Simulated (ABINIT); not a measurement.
Runs of ABINIT 10.8.3 (patched build) on InRh. It takes space group Pm-3m (No. 221, cubic). The conventional cell has a = 3.196 Å, b = 3.196 Å, c = 3.196 Å, α = 90.00°, β = 90.00°, γ = 90.00°. Around In (site symmetry m-3m) lie 8 Rh at 2.77 Å. Rh (site symmetry m-3m) has 8 In at 2.77 Å as nearest neighbours. 

```csv
level,gap on the mesh (eV),pressure (GPa)
LDA,none,-6.2
r2SCAN,none,(b)
AM05,none,-2.3
BLYP,none,14.7
SCAN,none,(a)
PBEsol,none,-1.6
```

Alike in all rows: task band structure; potentials or basis JTH PAW PBE v2.0; no spin polarisation; cell as given; k mesh 8 × 8 × 8; cutoff (eV) 707; smearing fermi-dirac 0.05 eV.

Question: Estimate the missing entries.

Answer: (a) -0.7; (b) 1.2.

Caveats: the PAW data sets were made with another functional, which shifts forces and pressure a little; spin-orbit coupling is left out, which moves the levels of the heavy elements.

A k mesh can miss the band edges, and the runs leave out spin-orbit coupling on In, Rh.

A gap of «none» marks a metal or a gap under the smearing width.

Time and hardware: 6 timed runs behind this (inputs of 2 atoms) took 62 s to 3.6 min of wall time each (median 69 s), on one thread of Arm Neoverse V1. Of these: LDA band structure, 62 s; SCAN band structure, 3.6 min. Launch command: `abinit run.abi > log 2>&1`. Each time covers all that its run computed. The hosts were shared with other jobs.
